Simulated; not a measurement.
**YSi₂Ir₂: a prediction, then the measurements**

Computed with an electronic-structure code, DFT PBE, scalar-relativistic, plane waves, PAW.

Plane waves to 420 eV, a k mesh through Γ of 10×10×4 on the computed 10-atom cell and Gaussian smearing (0.10 eV); no spin polarisation.

Relaxed structure, symmetry kept:

```
Y Si Ir
1.0
     4.13292    0.00000    0.00000
     0.00000    4.13292    0.00000
     0.00000    0.00000    9.84654
Y Si Ir
2 4 4
Direct
  0.50000 0.00000 0.25458
  0.00000 0.50000 0.74542
  0.00000 0.00000 0.50000
  0.50000 0.50000 0.50000
  0.50000 0.00000 0.86904
  0.00000 0.50000 0.13096
  0.00000 0.00000 0.00000
  0.50000 0.50000 0.00000
  0.50000 0.00000 0.62812
  0.00000 0.50000 0.37188
```

```
Space group                                                       : P4/nmm (No. 129)
Volume per atom                                                   : 16.82 Å³
Formation energy from the elements' standard states (uncorrected) : -1.058 eV/atom
Kohn–Sham band gap                                                : none (metal)
Density of states at the Fermi level                              : 5.21 states/eV per cell
Löwdin character within 0.5 eV of the Fermi level                 : Ir 5d 32 %, Y 4d 30 %, Si 3p 27 %, unprojected 6 %
Bader charges (e)                                                 : Y (2 in the cell) 1.74, Si (2 in the cell) 0.96, Si (2 in the cell) 0.95, Ir (2 in the cell) -1.37, Ir (2 in the cell) -2.28
```

Spin-orbit coupling is left out, which matters for the bands of heavy elements.

**Experimental background.**

“Superconductivity in the YIr2Si2 and LaIr2Si2 Polymorphs”, 2012, arxiv:1205.6667 reports, for a powder of YSi2Ir2 at 300 K: lattice constant a 4.0938 ± 0.0002 Å; lattice constant c 9.6856 ± 0.0007 Å.

A measured lattice constant a of YSi2Ir2 is 4.0938 Å (300 K; powder; the paper above); the calculated 4.133 Å misses it by +1.0 %. Measured lattice constant c of YSi2Ir2: 9.6856 Å (300 K; powder; the paper above). This calculation gives 9.847 Å (+1.7 %). The calculation is for 0 K without zero-point motion.

Cost: 1 run of about 5.6 core-minutes, on Arm Neoverse V1 (shared hosts).